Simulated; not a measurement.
The following input was run with an electronic-structure code.

```yaml
crystal:
  lattice:
    - [3.4141625462, 0.0, 0.0]
    - [-1.7070812731, 2.9567514976, 0.0]
    - [0.0, 0.0, 5.2302681611]
  atoms:
    - { symbol: Co, position: [0.0, 0.0, 0.0] }
    - { symbol: Co, position: [0.0, 0.0, 0.5] }
    - { symbol: S, position: [0.3333333333, 0.6666666667, 0.25] }
    - { symbol: S, position: [0.6666666667, 0.3333333333, 0.75] }
basis:
  ecutwfc: 420
kpoints:
  mp_grid: { grid: [15, 15, 8] }
hamiltonian:
  xc: pbe
scf:
  occupations: { method: gaussian, width: 0.1 }
output:
  forces: true
  stress: true
  eigenvalues: true
relax:
  adjacent_minimum: "off"
  f_tol: 0.01
  max_steps: 30
  cell: { stress_tol: 0.1, fix: [volume] }
```

It can be run as
```bash
dft run input.yaml --threads 1 --pin off --backend cpu --events-out ev --progress --plain --runs-dir out  # memory cap (--max-ram) not shown
```

All numbers below come from DFT PBE, scalar-relativistic, plane waves, PAW.

Part of what the program printed, abridged:

```
Pseudopotentials: kind: paw
Pseudopotential: Co, paw, valence charge 17, recommended cutoff 420 eV (normal)
Pseudopotential: S, paw, valence charge 6, recommended cutoff 420 eV (normal)
Functional definition: PBE
Crystal: 4 atoms, lattice volume = 52.799 Å³
Basis set: ecut = 420 eV, 1037 PW (Γ), exchange–correlation on 48×48×72 points (8 copies of the dense FFT grid, shifted against one another)
Bands: 28, of which v1, the nominal top of the filled ones, is band 23 counted from 1 (22 counted from 0)
Symmetry: 24 space group operations
Space group: P63/mmc (ITA 194), of the structure as read, at distance tolerance 3.8e-5 Å
k-points: 135 of 1800
Initial density: superposition of atomic densities (neutral atoms: chi_scale 0, normalization atom), corrected by the library's trained network
Initial wavefunctions: pseudopotential atomic-orbital guess
Functional: x = pbe(κ = 0.804, μ = 0.21951497), c = pbe(β = 0.06672455)
SCF iter   1: F=—  HF=-12057.462185 eV  |F-HF|=—  |Δ(HF+E_count)|=         —  Δρ=5.25e-3  dr2=4.63e-3  ethr=1.77e-3  ⟨swp⟩=5.1  Hψ=15489  notcnv=0
SCF iter   2: F=—  HF=-12057.461962 eV  |F-HF|=—  |Δ(HF+E_count)|=   2.23e-4  Δρ=2.06e-3  dr2=1.12e-3  ethr=1.01e-5  ⟨swp⟩=2.4  Hψ=6901  notcnv=0
SCF iter   3: F=—  HF=-12057.462282 eV  |F-HF|=—  |Δ(HF+E_count)|=   3.20e-4  Δρ=6.20e-4  dr2=1.17e-4  ethr=2.43e-6  ⟨swp⟩=1.0  Hψ=3764  notcnv=0
SCF iter   4: F=—  HF=-12057.462314 eV  |F-HF|=—  |Δ(HF+E_count)|=   3.14e-5  Δρ=1.72e-4  dr2=1.17e-5  ethr=2.54e-7  ⟨swp⟩=2.7  Hψ=5893  notcnv=0
SCF iter   5: F=—  HF=-12057.462321 eV  |F-HF|=—  |Δ(HF+E_count)|=   7.29e-6  Δρ=5.60e-5  dr2=8.58e-7  ethr=2.55e-8  ⟨swp⟩=2.1  Hψ=4727  notcnv=0
SCF iter   6: F=—  HF=-12057.462321 eV  |F-HF|=—  |Δ(HF+E_count)|=   4.90e-7  Δρ=1.70e-5  dr2=1.36e-7  ethr=1.86e-9  ⟨swp⟩=2.6  Hψ=6774  notcnv=0
SCF iter   7: F=-12057.462321 eV  HF=-12057.462321 eV  |F-HF|=3.74e-9  |Δ(HF+E_count)|=   1.82e-8  Δρ=4.13e-6  dr2=1.12e-8  ethr=2.17e-10  ⟨swp⟩=4.4  Hψ=12769  notcnv=0
SCF 1 converged in 7 iterations: F = -12057.462321 eV  dr2 = 1.12e-8
relax step   1: F+E_penalty+E_count = -12057.46232136 eV  Δ(F+E_penalty+E_count) = +0.000e0 eV  max|allowed force component| = 1.850e-17 eV/Å  Δτ_max = 0.0000 Å  P = -8.177 GPa  Ω = 52.799 Å³  fix = [volume]  reactions: volume -8.177 GPa (7 SCF iters, dr2 threshold 1.00e-7 eV, accepted)
Initial density: handed on by an earlier stage of this run
Initial wavefunctions: those handed on with the density
SCF iter   1: F=—  HF=-12057.462392 eV  |F-HF|=—  |Δ(HF+E_count)|=         —  Δρ=2.62e-4  dr2=1.23e-5  ethr=2.36e-8  ⟨swp⟩=3.4  Hψ=19282  notcnv=0
SCF iter   2: F=—  HF=-12057.462396 eV  |F-HF|=—  |Δ(HF+E_count)|=   4.08e-6  Δρ=1.37e-4  dr2=4.03e-6  ethr=2.36e-8  ⟨swp⟩=1.0  Hψ=3780  notcnv=0
SCF iter   3: F=—  HF=-12057.462395 eV  |F-HF|=—  |Δ(HF+E_count)|=   8.33e-7  Δρ=1.79e-5  dr2=2.28e-7  ethr=8.77e-9  ⟨swp⟩=2.0  Hψ=5120  notcnv=0
SCF iter   4: F=-12057.462395 eV  HF=-12057.462395 eV  |F-HF|=1.07e-8  |Δ(HF+E_count)|=   5.12e-8  Δρ=9.27e-6  dr2=3.22e-8  ethr=4.95e-10  ⟨swp⟩=1.6  Hψ=4664  notcnv=0
SCF iter   5: F=-12057.462395 eV  HF=-12057.462395 eV  |F-HF|=4.55e-11  |Δ(HF+E_count)|=   6.29e-9  Δρ=1.77e-6  dr2=1.17e-9  ethr=7.01e-11  ⟨swp⟩=2.1  Hψ=5654  notcnv=0
SCF iter   6: F=-12057.462395 eV  HF=-12057.462395 eV  |F-HF|=1.62e-10  |Δ(HF+E_count)|=  3.89e-10  Δρ=9.14e-7  dr2=2.51e-10  ethr=2.54e-12  ⟨swp⟩=1.6  Hψ=10333  notcnv=0
SCF 2 converged in 6 iterations: F = -12057.462395 eV  dr2 = 2.51e-10
relax step   2: F+E_penalty+E_count = -12057.46239506 eV  Δ(F+E_penalty+E_count) = -7.370e-5 eV  max|allowed force component| = 8.095e-18 eV/Å  Δτ_max = 0.0000 Å  P = -8.168 GPa  Ω = 52.799 Å³  energy of the carried Pulay correction = -1.085e-6 eV  fix = [volume]  reactions: volume -8.168 GPa (6 SCF iters, dr2 threshold 1.20e-7 eV, accepted)
Initial wavefunctions: pseudopotential atomic-orbital guess (no wavefunctions were taken with the density)
SCF iter   1: F=—  HF=-12057.462389 eV  |F-HF|=—  |Δ(HF+E_count)|=         —  Δρ=3.00e-6  dr2=1.21e-9  ethr=1.52e-7  ⟨swp⟩=3.1  Hψ=25357  notcnv=0
SCF iter   2: F=—  HF=-12057.462396 eV  |F-HF|=—  |Δ(HF+E_count)|=   7.17e-6  Δρ=2.10e-6  dr2=6.10e-10  ethr=2.63e-12  ⟨swp⟩=3.8  Hψ=10243  notcnv=0
SCF iter   3: F=-12057.462396 eV  HF=-12057.462396 eV  |F-HF|=9.09e-12  |Δ(HF+E_count)|=  6.55e-11  Δρ=7.61e-7  dr2=1.24e-10  ethr=1.33e-12  ⟨swp⟩=1.0  Hψ=3780  notcnv=0
SCF iter   4: F=-12057.462396 eV  HF=-12057.462396 eV  |F-HF|=9.09e-12  |Δ(HF+E_count)|=  7.28e-12  Δρ=2.42e-7  dr2=2.07e-11  ethr=1.00e-12  ⟨swp⟩=1.0  Hψ=3780  notcnv=0
SCF iter   5: F=-12057.462396 eV  HF=-12057.462396 eV  |F-HF|=9.09e-12  |Δ(HF+E_count)|=  1.82e-12  Δρ=9.79e-8  dr2=5.05e-12  ethr=1.00e-12  ⟨swp⟩=1.0  Hψ=3780  notcnv=0
SCF iter   6: F=-12057.462396 eV  HF=-12057.462396 eV  |F-HF|=5.46e-12  |Δ(HF+E_count)|=  1.82e-12  Δρ=4.44e-8  dr2=3.70e-13  ethr=1.00e-12  ⟨swp⟩=1.0  Hψ=3780  notcnv=0
SCF iter   7: F=-12057.462396 eV  HF=-12057.462396 eV  |F-HF|=3.64e-12  |Δ(HF+E_count)|=  1.82e-12  Δρ=8.63e-9  dr2=1.98e-14  ethr=1.00e-12  ⟨swp⟩=1.1  Hψ=8112  notcnv=0
SCF 3 converged in 7 iterations: F = -12057.462396 eV  dr2 = 1.98e-14
SCF converged after 7 iterations
Free energy (F): -12057.462396 eV
Harris-Foulkes:  -12057.462396 eV  (|F-HF|=3.64e-12)
Internal energy: -12057.445723 eV  (E = F + TS)
E sigma→0 (E₀):  -12057.454060 eV
Entropy (-TS):   -0.016673 eV (-4.168 meV/atom)
Fermi energy:    13.671325 eV
--- Per-component energies (eV) ---
  E_band       = -583.607475
  E_kinetic    = 1120.553977
  E_local      = -7445.390005  (includes V_loc(G=0)·N_el)
  E_nonlocal   = 977.787290
  E_hartree    = 3172.633770
  E_xc         = -510.708944
  E_vxc        = -583.591769  (∫ρ·V_xc dr)
  E_paw        = -4237.464881  (= ΣΔE_a)
  E_vpaw       = -998.234672  (= ΣTr[D̂ρ^β])
  E_aug_tail   = 0.000165  (compensation charges beyond the density's cutoff)
  E_ewald      = -5134.857095
  E_smearing   = -0.016673  (= −TS)
--- Forces (eV/Å), atoms counted from 1 ---
  atom   1  Co     0.00000000     0.00000000     0.00000000
  atom   2  Co     0.00000000     0.00000000     0.00000000
  atom   3  S      0.00000000     0.00000000     0.00000000
  atom   4  S      0.00000000     0.00000000     0.00000000
--- Stress (GPa, compression-positive) ---
       -8.135328       0.000000       0.000000
        0.000000      -8.135328       0.000000
        0.000000       0.000000      -8.233600
  P = ⅓ Tr σ = -8.1681 GPa (-81.681 kbar)
--- Band table (eV; the first three rows and the last of 135) ---
  k-point 0: bands = ["-81.1536", "-81.1434", "-44.6138", "-44.5044", "-44.4323", "-44.4323", "-44.4216", "-44.4216", "-2.3957", "0.0237", "5.7740", "8.7439", "8.7439", "10.7044", "11.5562", "11.5562", "11.8278", "11.8278", "11.9107", "11.9107", "12.6987", "12.8699", "12.8699", "14.0675", "15.8157", "15.8157", "17.2067", "18.5485"]
  k-point 1: bands = ["-81.1532", "-81.1438", "-44.6097", "-44.5086", "-44.4319", "-44.4319", "-44.4220", "-44.4220", "-2.3321", "-0.1261", "6.0182", "8.7991", "8.7991", "10.6661", "11.2258", "11.2258", "11.5934", "11.5934", "12.4046", "12.4046", "12.4826", "12.9576", "12.9576", "13.8998", "15.7456", "15.7456", "17.3989", "18.8138"]
  k-point 2: bands = ["-81.1520", "-81.1449", "-44.5979", "-44.5205", "-44.4307", "-44.4307", "-44.4231", "-44.4231", "-2.1440", "-0.5033", "6.6733", "8.9637", "8.9637", "10.3861", "10.6163", "10.6163", "11.7013", "11.7013", "12.1559", "12.4597", "12.4597", "13.4571", "13.4571", "13.4911", "15.5334", "15.5334", "17.8917", "19.3646"]
  k-point 134: bands = ["-81.1481", "-81.1481", "-44.5582", "-44.5582", "-44.4319", "-44.4319", "-44.4317", "-44.4317", "0.0076", "0.0076", "6.9334", "6.9334", "7.4082", "7.4082", "9.4073", "9.4073", "12.1796", "12.1796", "12.2848", "12.2848", "12.9681", "12.9681", "13.0949", "13.0949", "15.5766", "15.5766", "19.4296", "19.4296"]
--- Relaxed structure (2 steps of the walk, 2 accepted, 1 SCFs on fresh bases) ---
  F+E_penalty+E_count = -12057.46239646 eV   max|allowed force component| = 8.095e-18 eV/Å   (the final SCF, on the basis selected at the relaxed cell)
  cell:  # Å, volume = 52.7987 Å³
    - [3.41598203, 0.0, 0.0]
    - [-1.70799101, 2.95832721, 0.0]
    - [0.0, 0.0, 5.22469795]
  atoms:
    - { symbol: Co, position: [0.0, 0.0, 0.0] }
    - { symbol: Co, position: [0.0, 0.0, 0.5] }
    - { symbol: S, position: [0.33333333, 0.66666666, 0.25] }
    - { symbol: S, position: [0.66666666, 0.33333333, 0.75] }
```

The relaxation met its thresholds.

Spin polarisation was left out, and a magnetic state may lie lower.

Run time: the PBE fixed-volume relaxation behind this (4 atoms in its input) took 26 s of wall time on one thread (processor not recorded). The program was a development build.
